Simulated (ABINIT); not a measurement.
Wanted: the native input for an ABINIT 10.8.3 (patched build) run.

| Quantity | Value |
| --- | --- |
| Task | band structure |
| Functional | RPBE |
| Potentials or basis | JTH PAW PBE v2.0 |
| Cutoff | 408 eV |
| k mesh | 10 × 10 × 8 |
| Occupations | fermi-dirac, width 0.05 eV |
| Spin | spin-orbit coupling, no magnetisation |
| Fine-grid cutoff | 816.342 eV |
| Exchange and correlation inside the PAW spheres | full angular mesh (pawxcdev 0, this build's default; the released program takes 1) |

NbB2:

```xyz
3
Lattice="3.0860 0.0000 0.0000 -1.5430 2.6726 0.0000 0.0000 0.0000 3.3060" Properties=species:S:1:pos:R:3 pbc="T T T"
Nb    0.0000    0.0000    0.0000
B     1.5430    0.8909    1.6530
B     0.0000    1.7817    1.6530
```

These files were run (other wordings do the same):

run.abi

```
ndtset 2

pp_dirpath "./"
pseudos "Nb.GGA_PBE-JTH.xml, B.GGA_PBE-JTH.xml"

acell 5.8316948206 5.8316948206 6.247434568
rprim
     1.0000000000     0.0000000000     0.0000000000
    -0.5000000000     0.8660254038     0.0000000000
     0.0000000000     0.0000000000     1.0000000000
ntypat 2
znucl 41 5
natom 3
typat 1 2 2
xred
     0.0000000000     0.0000000000     0.0000000000
     0.6666666667     0.3333333333     0.5000000000
     0.3333333333     0.6666666667     0.5000000000

ecut 15.0
pawecutdg 30.0

ixc 15

occopt 3
tsmear 0.00183747

nspinor 2
nspden 1
pawspnorb 1

nstep 100

iomode 3
prtwf 0
prteig 0
prtebands 0
prtden1 1

kptopt1 4
ngkpt1 10 10 8
nshiftk1 1
shiftk1 0.0 0.0 0.0
nband1 28
tolvrs1 1.0e-9

iscf2 -2
getden2 1
nband2 36
nbdbuf2 2
tolwfr2 1.0e-12
kptopt2 -7
ndivsm2 5
prteig2 1
kptbounds2
     0.0000000000     0.0000000000     0.0000000000
     0.5000000000     0.0000000000     0.0000000000
     0.3333333333     0.3333333333     0.0000000000
     0.0000000000     0.0000000000     0.0000000000
     0.0000000000     0.0000000000     0.5000000000
     0.5000000000     0.0000000000     0.5000000000
     0.3333333333     0.3333333333     0.5000000000
     0.0000000000     0.0000000000     0.5000000000
```

Potentials or basis: JTH PAW PBE v2.0.

Launch:

```sh
$ abinit run.abi > log 2>&1
```

Results of the run:

The band gap on the k mesh is none (metal or under the smearing width).

Caveat: the atomic spheres overlap.

Run time: 100 s on 1 thread of Arm Neoverse V2 (shared host), peak memory 0.13 GiB.
